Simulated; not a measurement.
The system is CuO.

```
CELL_PARAMETERS angstrom
4.16094 0.00000 0.00000
0.00000 4.16094 0.00000
0.00000 0.00000 3.88764
ATOMIC_POSITIONS crystal
Cu 0.50000 0.00000 0.50000
Cu 0.00000 0.50000 0.50000
Cu 0.00000 0.00000 0.00000
O 0.00000 0.00000 0.50000
O 0.50000 0.00000 0.00000
O 0.00000 0.50000 0.00000
```

Measurements of this composition are mostly on another form, of space group No. 15.

Base run:

| Quantity | Value |
| --- | --- |
| Program | unnamed code |
| Functional | r2SCAN |
| Potentials or basis | built-in PAW |
| Cutoff | 500 eV (not typed: the program's choice for these potentials) |
| k mesh | 7 × 7 × 7 |
| Occupations | fermi-dirac, width 0.05 eV |
| Spin | no spin polarisation |

Its results: band gap on the k mesh none (metal or under the smearing width); pressure -4.8 GPa.

Problem. The run is repeated on the same cell with these changes: functional from r2SCAN to PBE; cutoff from 500 eV (not typed: the program's choice for these potentials) to 300 eV. What comes out?

Solution. Band gap on the k mesh none (metal or under the smearing width); pressure 0.8 GPa.

Caveats: an odd number of electrons without spin polarisation forces a metal; a magnetic or distorted state may lie lower; the run has no spin polarisation; semilocal functionals often make such compounds metallic where correlation or magnetic order opens a gap, which also shifts bond lengths; the PAW data sets come from PBE, with cores solved anew for the run's functional, which leaves a small shift of forces and pressure (some runs); the pressure holds a Pulay correction of +37.9 GPa for the finite cutoff (some runs); the cutoff lies under the one recommended for these potentials (some runs).

Of two timed runs behind this (inputs of 6 atoms), the shorter needed 3.5 s of wall time and the longer 22 s, on 2 threads of Arm Neoverse V1 or Arm Neoverse V2. Among them: PBE single point, 3.5 s. Launch command: `dft run input.yaml --threads 2 --pin off --max-ram 5632MiB --backend cpu --events-out ev --progress --plain --runs-dir out`. The hosts were shared, and the program was a development build.
